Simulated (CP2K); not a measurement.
Runs of CP2K 2026.2 on FeO (Wuestite). The structure is cubic, space group Fm-3m (No. 225). The conventional cell has a = 4.311 Å, b = 4.311 Å, c = 4.311 Å, α = 90.00°, β = 90.00°, γ = 90.00°. Around Fe (site symmetry m-3m) lie 6 O at 2.16 Å. Around O (site symmetry m-3m) lie 6 Fe at 2.16 Å. 

| task | level | potentials or basis | cell | smearing | EPS_DEFAULT | NGRIDS | CUTOFF of the grids | points a segment of the path (NPOINTS) | bands added on the path | pressure (GPa) | moment (μB) |
| --- | --- | --- | --- | --- | --- | --- | --- | --- | --- | --- | --- |
| single point | PBEsol | POTENTIAL_UZH Fe GTH-PBE-q16, O GTH-PBE-q6; TZVP-MOLOPT-PBE-GTH basis | atoms moved at random, drawn with an rms of 0.05 Å | fermi-dirac 0.05 eV | 1.0E-10 | 5 | 600 Ry | - | - | -7.1 | 4.00 |
| band structure | r2SCAN | POTENTIAL_UZH Fe GTH-SCAN-q16, O GTH-SCAN-q6; TZVP-MOLOPT-SCAN-GTH basis | as given | fermi-dirac 0.01 eV | 1.0E-10 | 4 | 850 Ry | 8 | 6 | (a) | 4.00 |
| band structure | LDA | GTH_POTENTIALS Fe GTH-PADE-q16, O GTH-PADE-q6; DZVP-MOLOPT-PBE-GTH basis | as given | fermi-dirac 0.05 eV | 1.0E-10 | 4 | 600 Ry | 6 | 6 | -15.3 | 4.00 |
| band structure | r2SCAN | POTENTIAL_UZH Fe GTH-SCAN-q16, O GTH-SCAN-q6; DZVP-MOLOPT-SCAN-GTH basis | as given | fermi-dirac 0.05 eV | 1.0E-9 | 5 | 850 Ry | 10 | 4 | -6.0 | 4.00 |
| single point | PBEsol | POTENTIAL_UZH Fe GTH-PBE-q16, O GTH-PBE-q6; TZVP-MOLOPT-PBE-GTH basis | as given | fermi-dirac 0.05 eV | 1.0E-10 | 5 | 600 Ry | - | - | -7.6 | 4.00 |
| band structure | PBEsol | POTENTIAL_UZH Fe GTH-PBE-q16, O GTH-PBE-q6; TZVP-MOLOPT-PBE-GTH basis | as given | fermi-dirac 0.0259 eV | 1.0E-9 | 5 | 600 Ry | 6 | 4 | (b) | 4.00 |
| band structure | LDA | GTH_POTENTIALS Fe GTH-PADE-q16, O GTH-PADE-q6; TZVP-MOLOPT-PBE-GTH basis | as given | fermi-dirac 0.01 eV | 1.0E-10 | 5 | 600 Ry | 8 | 2 | -15.3 | 4.00 |
| band structure | PBEsol | POTENTIAL_UZH Fe GTH-PBE-q16, O GTH-PBE-q6; DZVP-MOLOPT-PBE-GTH basis | as given | fermi-dirac 0.05 eV | 1.0E-9 | 5 | 600 Ry | 10 | 2 | -7.3 | 4.00 |

Alike in all rows: spin collinear, ferromagnetic start; k mesh 11 × 11 × 11.

Estimate the missing entries.

(a) -6.7; (b) -7.7.

Caveats: the basis of atomic orbitals isn't converged, which shifts pressures, moduli and gaps; a cell with one magnetic atom can't hold antiferromagnetic order, which such compounds often take; the potentials were made for another functional, which shifts forces and pressure (some runs).

Runs at the PBE level aren't shown here.

Wall time of the runs with 2 atoms in the input: PBEsol band structure (2 runs), 88 s to 2.4 min each on 1 to 2 threads; LDA band structure (2 runs), 1.8 to 2.9 min each on 1 to 2 threads; r2SCAN band structure (2 runs), 2.5 to 5.1 min each on 1 to 2 threads; PBEsol single point (2 runs), 3.2 to 5.8 min each on one thread. They ran on Arm Neoverse V1 or Arm Neoverse V2. Launch command of the longest: `OMP_NUM_THREADS=1 cp2k.psmp -i feo_scf.inp -o feo_scf.out`. This isn't a like-for-like benchmark. The hosts were shared with other jobs.
